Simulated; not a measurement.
This script for a relaxation of cell and ions of CsHgCl3, space group Pm-3m with the program, Python API holds a mistake.

Script `run_vcrelax.py`:
```python
"""Variable-cell relaxation of CsHgCl3."""

import json

import dft as az
from ase import Atoms
from ase.io import write
import matplotlib.pyplot as plt
import numpy as np

def edges_and_angles(cell):
    cell = np.asarray(cell)
    a, b, c = np.linalg.norm(cell, axis=1)
    cosines = cell[1] @ cell[2] / (b * c), cell[0] @ cell[2] / (a * c), cell[0] @ cell[1] / (a * b)
    return (a, b, c, *np.degrees(np.arccos(cosines)))


def main() -> None:
    vectors = np.array([
        [5.44, 0.0, 0.0],
        [0.0, 5.44, 0.0],
        [0.0, 0.0, 5.44],
    ])
    cell = (
        az.Lattice.of(vectors)
        .atom("Cs", [0.0, 0.0, 0.0])
        .atom("Hg", [0.5, 0.5, 0.5])
        .atom("Cl", [0.0, 0.5, 0.5])
        .atom("Cl", [0.5, 0.0, 0.5])
        .atom("Cl", [0.5, 0.5, 0.0])
    )

    # edges free, angles fixed
    calculation = (
        cell.calculation()
        .kpoints(4, 4, 4)
        .occupations("Fixed")
        .pseudopotentials("paw")
        .basis(38 * az.Ry)
        .functional(az.Functional.PBESOL)
        .relax(force_tolerance=0.03, fix_cell=["angles"])
        .density_of_states(energy_step=0.05, projected=True)
        .band_table()
    )
    outcome = calculation.run(threads=1, pin="off", events_out="events.ndjson")
    with open("events.ndjson") as stream:
        events = [json.loads(line) for line in stream]
    steps = [e["data"] for e in events if e["event"] == "relax_step"]
    summary = outcome.report
    for s in steps:
        flag = "" if s["accepted"] else "  (rejected)"
        print("step %2d  E = %.5f eV  largest force component = %.4f eV/A%s" % (s["step"], s["lagrangian_ev"], s["allowed_force_max_ev_ang"], flag))

    first, last = steps[0], steps[-1]
    symbols = [site.symbol for site in outcome.lattice.sites]
    print(f"energy gained {first['lagrangian_ev'] - last['lagrangian_ev']:.4f} eV in {len(steps) - 1} steps")
    for label, vectors in (("before", first["cell_ang"]), ("after", outcome.lattice.cell_ang)):
        print(label, "a b c (A) {:.4f} {:.4f} {:.4f}  angles {:.2f} {:.2f} {:.2f}".format(*edges_and_angles(vectors)), f" V = {abs(np.linalg.det(vectors)):.3f} A^3")
    print("final stress xx yy zz (GPa, compression positive):", np.round(np.diag(summary["stress_gpa"]), 3) + 0.0)

    fig, (top, bottom) = plt.subplots(2, 1, sharex=True, figsize=(4.5, 4))
    top.plot([s["lagrangian_ev"] - last["lagrangian_ev"] for s in steps], "o-")
    top.set_ylabel("E - E(final) (eV)")
    bottom.semilogy([max(s["allowed_force_max_ev_ang"], 1e-6) for s in steps], "s-")
    bottom.set(xlabel="step", ylabel="largest force (eV/A)")
    fig.tight_layout()
    fig.savefig("relax.png", dpi=100)

    relaxed = Atoms(symbols, positions=[site.position_ang for site in outcome.lattice.sites], cell=outcome.lattice.cell_ang, pbc=True)
    write("relaxed.extxyz", relaxed, format="extxyz")

    for key in ("converged", "n_iterations", "n_electrons", "n_kpoints", "n_pw", "n_symmetry_ops", "free_energy_ev", "fermi_energy_ev"):
        print(f"{key:18s} {summary[key]}")

    # d-band centre and width over a window about the Fermi level
    dos = outcome.density_of_states()
    energy = np.asarray(dos.energies_ev) - dos.fermi_ev
    window = (energy > -12) & (energy < 4)
    for index, site in enumerate(outcome.projected_density_of_states().sites):
        for shell in site.shells:
            if shell.l == 2:
                g = sum(np.sum(part.g_bin_mean_per_ev, axis=0) for part in shell.curves)[window]
                if g.sum() > 1e-6:
                    centre = (g * energy[window]).sum() / g.sum()
                    width = np.sqrt((g * (energy[window] - centre) ** 2).sum() / g.sum())
                    print(f"site {index} {site.species} {shell.label}: centre {centre:.3f} eV, rms width {width:.3f} eV")

    edges = summary.get("band_edges_ev")
    if edges:
        print(f"band edges on the mesh: {edges[0]:.3f} and {edges[1]:.3f} eV, gap {edges[1] - edges[0]:.3f} eV")
    else:
        print("no band edges reported (a metal, or a gap too narrow for this smearing); Fermi level", round(summary["fermi_energy_ev"], 3), "eV")


if __name__ == "__main__":
    main()
```

Output of `python run_vcrelax.py`:
```text
RunWarning: iter 1: σ=0 fill of 25 bands saw a band overlap (occupied 3.3652 eV > unoccupied 2.6295 eV) — on an unconverged iterate often a transient of an unconverged empty band; one that stands at the close is told there (band_overlap_at_count); if the run [...]
RunWarning: the bands overlap at the fill by count (25 filled at each k-point of a channel): the highest filled level, 4.554117 eV at k-index 9, stands 0.7143 eV over the lowest empty one, 3.839830 eV at k-index 0, so that a fill of the lowest levels lies [...]
step  1  E = -22442.07513 eV  largest force component = 0.0000 eV/A
step  2  E = -22442.18993 eV  largest force component = 0.0000 eV/A
step  3  E = -22442.20446 eV  largest force component = 0.0000 eV/A
step  4  E = -22442.20531 eV  largest force component = 0.0000 eV/A
step  5  E = -22442.20509 eV  largest force component = 0.0000 eV/A
energy gained 0.1300 eV in 4 steps
before a b c (A) 5.4400 5.4400 5.4400  angles 90.00 90.00 90.00  V = 160.989 A^3
after a b c (A) 5.2699 5.2699 5.2699  angles 90.00 90.00 90.00  V = 146.358 A^3
final stress xx yy zz (GPa, compression positive): [-0.019 -0.019 -0.019]
converged          True
n_iterations       5
n_electrons        50.0
n_kpoints          10
n_pw               3887
n_symmetry_ops     48
free_energy_ev     -22442.205088399067
fermi_energy_ev    4.55411722066023
site 1 Hg 5D: centre -5.437 eV, rms width 1.325 eV
no band edges reported (a metal, or a gap too narrow for this smearing); Fermi level 4.554 eV
```
(Warnings from the package without file and line, shortened, repeats left out.)

The script ran to its end, but the result can't be trusted. Why?

The fault: fixed occupations, though the bands overlap at this level of theory. Mended:

```diff
--- before
+++ after
@@ -36,3 +36,3 @@
         .kpoints(4, 4, 4)
-        .occupations("Fixed")
+        .occupations("fermi_dirac", width=0.1)
         .pseudopotentials("paw")
```

After the fix:

Running `python run_vcrelax.py` prints:
```text
step  1  E = -22442.10610 eV  largest force component = 0.0000 eV/A
step  2  E = -22442.22208 eV  largest force component = 0.0000 eV/A
step  3  E = -22442.23690 eV  largest force component = 0.0000 eV/A
step  4  E = -22442.23779 eV  largest force component = 0.0000 eV/A
step  5  E = -22442.23757 eV  largest force component = 0.0000 eV/A
energy gained 0.1315 eV in 4 steps
before a b c (A) 5.4400 5.4400 5.4400  angles 90.00 90.00 90.00  V = 160.989 A^3
after a b c (A) 5.2688 5.2688 5.2688  angles 90.00 90.00 90.00  V = 146.267 A^3
final stress xx yy zz (GPa, compression positive): [-0.019 -0.019 -0.019]
converged          True
n_iterations       5
n_electrons        50.0
n_kpoints          10
n_pw               3887
n_symmetry_ops     48
free_energy_ev     -22442.237567646876
fermi_energy_ev    4.785380649872909
site 1 Hg 5D: centre -5.643 eV, rms width 1.328 eV
no band edges reported (a metal, or a gap too narrow for this smearing); Fermi level 4.785 eV
```

`relaxed.extxyz`, as written:
```text
5
Lattice="5.2688412536546965 -5.268120097908605e-97 0.0 -5.268120097908605e-97 5.2688412536546965 0.0 0.0 0.0 5.2688412536546965" Properties=species:S:1:pos:R:3 pbc="T T T"
Cs       0.00000000       0.00000000      -0.00000000
Hg       2.63442063       2.63442063       2.63442063
Cl      -0.00000000       2.63442063       2.63442063
Cl       2.63442063      -0.00000000       2.63442063
Cl       2.63442063       2.63442063       0.00000000
```

Reading the output:
- Absolute energies stand on the zero of these potentials, so only differences at equal settings mean something. A total without «per atom» is that of the cell as typed.
- Forces vanish by symmetry, so the ions can't move, and the end may be a saddle.
- The mesh is modest for a metal, so energies can be off by several to tens of meV an atom and pressures by half a GPa or more; differences at equal mesh fare better.
- Only differences from the Fermi energy are physical; the zero of the scale is a convention.
- Projections exist only for the shells that the potentials hold, some of them semicore, and samples at single energies can miss narrow peaks.
- Energies along a relaxation are free energies. Rows at an unchanged volume are solved on a plane-wave basis chosen afresh for that cell, so the energy jumps there and such rows are no steps of the walk.
- The empty d shell of the heavier alkali and alkaline-earth atoms, which makes much of a conduction band, may have no channel.
- The starting cell is as deposited in a crystallographic database; the results hold for this polymorph, which needn't be the stable one.
- Gaps and levels are Kohn-Sham values on a finite set of k-points, without spin-orbit coupling.
- The computed bands are complete only to about 6.4 eV above the Fermi level; beyond that the density of states is undercounted.
- A band centre counts only the states inside the window taken.
- The whole script took 25 s on 1 thread of Arm Neoverse V1, on a shared host, peak memory 0.61 GiB.

(Lines on the test bed's own set-up are left out of the output.)
